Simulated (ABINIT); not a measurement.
The system is MgSe.

```xyz
2
Lattice="0.0000 2.7255 2.7255 2.7255 0.0000 2.7255 2.7255 2.7255 0.0000" Properties=species:S:1:pos:R:3 pbc="T T T"
Se    2.7255    2.7255    2.7255
Mg    0.0000    0.0000    0.0000
```

Base run:

| Quantity | Value |
| --- | --- |
| Program | ABINIT 10.8.3 (patched build) |
| Functional | PBE |
| Potentials or basis | SG15 NC PBE v1.2 |
| Cutoff | 871 eV |
| k mesh | 6 × 6 × 6 |
| Occupations | fixed |
| Spin | no spin polarisation |

Its results: band gap on the k mesh 1.79 eV, indirect (least direct gap 2.58 eV); pressure 1.9 GPa.

The run is repeated on the same cell with these changes: functional from PBE to HSE06. What comes out?

Band gap on the k mesh 2.65 eV, indirect (least direct gap 3.56 eV); pressure 1.3 GPa.

HSE06 gives the wider gap, since exact exchange removes part of the self-interaction.

Caveats: Libxc's HSE differs a little from that of other programs (some runs); the potentials were made for another functional, which shifts forces and pressure (some runs).

A k mesh can miss the band edges.

Wall time of the runs with 2 atoms in the input: PBE single point, 2.2 s; HSE06 single point, 19 min. They ran on 8 MPI ranks of Arm Neoverse V2. Launch command: `mpirun --bind-to none -np 8 abinit run.abi > log 2>&1`. The times give a sense of scale, and aren't a controlled comparison. The hosts were shared with other jobs.
